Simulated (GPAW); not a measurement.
# SiO2 (P4_2/mnm) in GPAW: single point with LDA

Aim: the single point of SiO2 with LDA.

Program: GPAW 26.7.0. These are calculated values, not measurements. Logs are shortened: lines on timing, memory, paths and dates and some standing lists are left out, and cuts for length are marked. The log counts tension as positive stress, the text compression.

## Step 1: The structure

The structure is tetragonal, space group P4_2/mnm (No. 136). The conventional cell has a = 4.233 Å, b = 4.233 Å, c = 2.693 Å, α = 90.00°, β = 90.00°, γ = 90.00°. Around Si (site symmetry mmm) lie 6 O at 1.78 to 1.84 Å. Around O (site symmetry m2m) lie 3 Si at 1.78 to 1.84 Å.

The cell comes from a database or a generator and needn't be the stable form of this composition.

## Step 2: Single point, LDA

run.py

```python
from ase import Atoms
from ase.dft.bandgap import bandgap
from ase.io import write
from ase.units import GPa
from gpaw import GPAW, PW

atoms = Atoms(['Si', 'Si', 'O', 'O', 'O', 'O'],
              cell=[[4.233169, 0.0, 0.0],
                    [0.0, 4.233169, 0.0],
                    [0.0, 0.0, 2.693495]],
              scaled_positions=[[0.0, 0.0, 0.0],
                                [0.5, 0.5, 0.5],
                                [0.806839, 0.193161, 0.5],
                                [0.306839, 0.306839, 0.0],
                                [0.193161, 0.806839, 0.5],
                                [0.693161, 0.693161, 0.0]],
              pbc=True)

calc = GPAW(mode=PW(600),
            xc='LDA',
            kpts={'size': (5, 5, 8), 'gamma': True},
            occupations={'name': 'fermi-dirac', 'width': 0.05},
            nbands=30,
            maxiter=120,
            txt='gpaw.txt')
atoms.calc = calc
energy = atoms.get_potential_energy()
forces = atoms.get_forces()
stress = atoms.get_stress()
calc.write('gs.gpw')
write('result.traj', atoms)
print(f'Energy: {energy:.6f} eV')
print('Forces (eV/A):')
print(forces.round(4))
print('Stress (GPa):', (stress / GPa).round(3))
print('Fermi level:', round(calc.get_fermi_level(), 4), 'eV')
print(f'Gap: {bandgap(calc)[0]:.4f} eV, direct: {bandgap(calc, direct=True)[0]:.4f} eV')
```

Potentials or basis: the program's PAW data sets (release 1.2.1) made for this functional, pw.

Run with:

```sh
OMP_NUM_THREADS=1 python run.py
```

gpaw.txt:

```text
__  _  _
 | _ |_)|_||  |
 |__||  | ||/\| - 26.7.0

Input parameters:
  mode=PW(ecut=600.0),
  kpts=MonkhorstPack(size=(5, 5, 8), gamma=True),
  maxiter=120,
  nbands=30,
  occupations=Occupations(name='fermi-dirac', width=0.05),
  xc=XC(name='LDA')

Diagonalizing LCAO Hamiltonian
Converting LCAO to pw mode
    .---------.
   /|         |
  / |O        |
 *  .--Si-----.
 | /      O  /
 |/  O      /
 Si--------*

Atoms  # Å, Bohr magnetons
|   | symbol |        x |        y |        z |    initial magnetic moments |
|---|--------|----------|----------|----------|-----------------------------|
| 0 |     Si | 0.000000 | 0.000000 | 0.000000 | ( 0.0000,  0.0000,  0.0000) |
| 1 |     Si | 2.116585 | 2.116585 | 1.346747 | ( 0.0000,  0.0000,  0.0000) |
| 2 |      O | 3.415486 | 0.817683 | 1.346747 | ( 0.0000,  0.0000,  0.0000) |
| 3 |      O | 1.298901 | 1.298901 | 0.000000 | ( 0.0000,  0.0000,  0.0000) |
| 4 |      O | 0.817683 | 3.415486 | 1.346747 | ( 0.0000,  0.0000,  0.0000) |
| 5 |      O | 2.934268 | 2.934268 | 0.000000 | ( 0.0000,  0.0000,  0.0000) |

Unit cell  # Å
| periodic |        x |        y |        z |  lengths |    angles |
|----------|----------|----------|----------|----------|-----------|
|      yes | 4.233169 | 0.000000 | 0.000000 | 4.233169 | 90.000000 |
|      yes | 0.000000 | 4.233169 | 0.000000 | 4.233169 | 90.000000 |
|      yes | 0.000000 | 0.000000 | 2.693495 | 2.693495 | 90.000000 |

Number of symmetries: 8
Symmetry operations  # r_c * U_cc + t_c -> r_c
|   | kind |            matrix            |
|---|------|------------------------------|
| 0 |  E   |  1, 0, 0,  0, 1, 0,  0, 0, 1 |
| 1 |  σ   |  1, 0, 0,  0, 1, 0,  0, 0,-1 |
| 2 |  σ   |  0, 1, 0,  1, 0, 0,  0, 0, 1 |
| 3 |  C2  |  0, 1, 0,  1, 0, 0,  0, 0,-1 |
| 4 |  σ   |  0,-1, 0, -1, 0, 0,  0, 0, 1 |
| 5 |  C2  |  0,-1, 0, -1, 0, 0,  0, 0,-1 |
| 6 |  C2  | -1, 0, 0,  0,-1, 0,  0, 0, 1 |
| 7 |  i   | -1, 0, 0,  0,-1, 0,  0, 0,-1 |

BZ-sampling:
  Number of BZ points: 200
  Number of IBZ points: 45

  Monkhorst-Pack size: [5, 5, 8]
  Monkhorst-Pack shift: [0.0, 0.0, 0.0625]

K-points  # in reciprocal-cell coordinates
|     |                                coordinates |     weight |
|-----|--------------------------------------------|------------|
|   0 | (  0.00000000,   0.00000000,   0.00000000) | 0.00500000 |
|   1 | (  0.00000000,   0.00000000,   0.12500000) | 0.01000000 |
|   2 | (  0.00000000,   0.00000000,   0.25000000) | 0.01000000 |
|   3 | (  0.00000000,   0.00000000,   0.37500000) | 0.01000000 |
|   4 | (  0.00000000,   0.00000000,   0.50000000) | 0.00500000 |
|   5 | (  0.20000000,  -0.20000000,   0.00000000) | 0.01000000 |
|   6 | (  0.20000000,  -0.20000000,   0.12500000) | 0.02000000 |
|   7 | (  0.20000000,  -0.20000000,   0.25000000) | 0.02000000 |
|   8 | (  0.20000000,  -0.20000000,   0.37500000) | 0.02000000 |
|   9 | (  0.20000000,  -0.20000000,   0.50000000) | 0.01000000 |
| ... |                                            |            |
|  44 | (  0.40000000,   0.40000000,   0.50000000) | 0.01000000 |

Plane wave coefficients: 1634
Cutoff: 600.0 eV

Spin-components: 1 (collinear spins)
Bands:           30
Projectors:      30
Spin-degeneracy: 2
Datatype:        complex128

Parallelization:
  kpt:    1
  domain: 1
  band:   1

Density:
  Valence electrons: 32.0
  Components: 1
  Grid points: [24 24 16]
  Charge: 0.0  # |e|

Potential:
  Grid points: [24 24 16]

species:
  Si:
    name:    Silicon
    Z:       14.0
    valence: 4
    core:    10
    charge:  0.0  # [|e|]
    compensation charges:
      type: gauss
      rc: 0.33  # [Å]
      lmax: 2
    cutoffs:
      filter: 1.86  # [Å]
      core: 2.06  # [Å]
    projectors
    | kind |    occ | energy [eV] | rcut [Å] |
    |------|--------|-------------|----------|
    |   3s |  2.000 |     -10.878 |    1.058 |
    |   3p |  2.000 |      -4.162 |    1.058 |
    |    s |        |      16.334 |    1.058 |
    |    p |        |      23.049 |    1.058 |
    |    d |        |       0.000 |    1.058 |

    Using partial waves for Si as LCAO basis

  O:
    name:    Oxygen
    Z:       8.0
    valence: 6
    core:    2
    charge:  0.0  # [|e|]
    compensation charges:
      type: gauss
      rc: 0.21  # [Å]
      lmax: 2
    cutoffs:
      filter: 1.17  # [Å]
      core: 0.83  # [Å]
    projectors
    | kind |    occ | energy [eV] | rcut [Å] |
    |------|--------|-------------|----------|
    |   2s |  2.000 |     -23.752 |    0.688 |
    |   2p |  4.000 |      -9.195 |    0.598 |
    |    s |        |       3.459 |    0.688 |
    |    p |        |      18.016 |    0.598 |
    |    d |        |       0.000 |    0.619 |

    Using partial waves for O as LCAO basis

Reference energy: -23829.058639  # eV

eigensolver:
  PPCG
  Converge bands: occupied
  niter=2

density mixing:
  MSR1-Mixer
  Pratt-step length: 0.05
  Maximum mixing coefficient: 0.75
  Old densities: 10
  SVD Regularization: 0.005
  Good broyden scale: 1.0
  Trust region scale: 1.0
  Backstep threshold: 4.0
  History deletion threshold: 6.0
  Fourier metric: weight=20.0, sigma=0.015

occupation numbers:
  Fermi-Dirac:
    width: 0.0500  # eV

poisson solver:
  ecut: 4800.0  # eV

xc functional:
  name: None

convergence criteria:
- Maximum [total energy] change in last 3 cyles: 0.0005 eV / valence electron
- Maximum integral of absolute [dens]ity change: 0.0001 electrons / valence electron
- Maximum integral of absolute [eigenst]ate change: 4e-08 eV^2 / valence electron
maximum number of iterations: 120

SCF iterations
|iter     | |      energy | eigst |  dens |
|---------|-|-------------|-------|-------|
|iter:   1| |  -56.340412 | +0.08 |       |
|iter:   2| |  -55.313775 | -2.14 | -0.76 |
|iter:   3| |  -52.150919 | -1.20 | -0.81 |
|iter:   4| |  -52.158595 | -3.42 | -1.43 |
|iter:   5| |  -52.164540c| -3.95 | -1.76 |
|iter:   6| |  -52.164582c| -6.03 | -3.07 |
|iter:   7| |  -52.164589c| -6.65 | -3.52 |
|iter:   8| |  -52.164587c| -7.17 | -3.93 |
|iter:   9| |  -52.164587c| -8.49c| -4.54c|

Converged in 9 steps
Energy contributions relative to reference atoms: (reference = -23829.058639)

Energy contributions:
  Kinetic:          36.262372
  Coulomb:         -30.738401
  Zero:              0.482043
  External:          0.000000
  Xc:              -58.170601
  Entropy:          -0.000000
  Spinorbit:         0.000000
  ----------------------------
  Free energy:     -52.164587
  Extrapolated:    -52.164587

dipole moment: (-9.042950, -9.042950, -20.788511)  # |e|*Ang

Fermi level: 8.864
Eigenvalues  # (at kpt = [0.000, 0.000, 0.000])
| band index |      eig [eV] | occ [0-2] |
|------------|---------------|-----------|
|          0 |       -14.138 |     2.000 |
|        ... |               |           |
|          8 |         2.627 |     2.000 |
|          9 |         2.895 |     2.000 |
|         10 |         4.841 |     2.000 |
|         11 |         4.841 |     2.000 |
|         12 |         5.399 |     2.000 |
|         13 |         7.073 |     2.000 |
|         14 |         7.073 |     2.000 |
|         15 |         7.901 |     2.000 |
|         16 |        12.935 |     0.000 |
|         17 |        14.235 |     0.000 |
|         18 |        16.037 |     0.000 |
|         19 |        16.037 |     0.000 |
|         20 |        18.575 |     0.000 |
|         21 |        19.142 |     0.000 |
|         22 |        21.427 |     0.000 |
|         23 |        21.427 |     0.000 |
|        ... |               |           |
|         29 |        25.537 |     0.000 |

Gap: 5.034 eV
Transition (v -> c):
  (s=0, k=0, n=15, [0.00, 0.00, 0.00]) -> (s=0, k=0, n=16, [0.00, 0.00, 0.00])
No difference between direct/indirect transitions

Forces  # eV/Ang
|        x |        y |       z |
|----------|----------|---------|
| -0.00000 |  0.00000 | 0.00000 |  # Si   0
|  0.00000 | -0.00000 | 0.00000 |  # Si   1
|  0.02658 | -0.02658 | 0.00000 |  # O    2
|  0.02656 |  0.02656 | 0.00000 |  # O    3
| -0.02658 |  0.02658 | 0.00000 |  # O    4
| -0.02656 | -0.02656 | 0.00000 |  # O    5

Stress tensor  # eV/Ang^3
|        x |        y |        z |
|----------|----------|----------|
| 0.114053 | 0.000000 | 0.000000 |
| 0.000000 | 0.114053 | 0.000000 |
| 0.000000 | 0.000000 | 0.109105 |

# Writing to gs.gpw (mode='')
```

Wall time 29 s (1 thread of Arm Neoverse V2, shared host); peak memory 0.19 GiB.

What came out:

```
Free energy            : -52.1646 eV
Pressure               : -18.0 GPa
Largest force          : 0.038 eV/Å
Band gap on the k mesh : 5.03 eV, direct
```

Forces in eV/Å, atoms in the order of the input:
```
Si   0.000  0.000  0.000
Si   0.000  0.000  0.000
O    0.027 -0.027  0.000
O    0.027  0.027  0.000
O   -0.027  0.027  0.000
O   -0.027 -0.027  0.000
```

Caveat: the cutoff is short for stress and forces, so pressures can be off by a GPa or more; so large a pressure means that the cell lies far from this level's equilibrium, or that cutoff or potentials fall short.
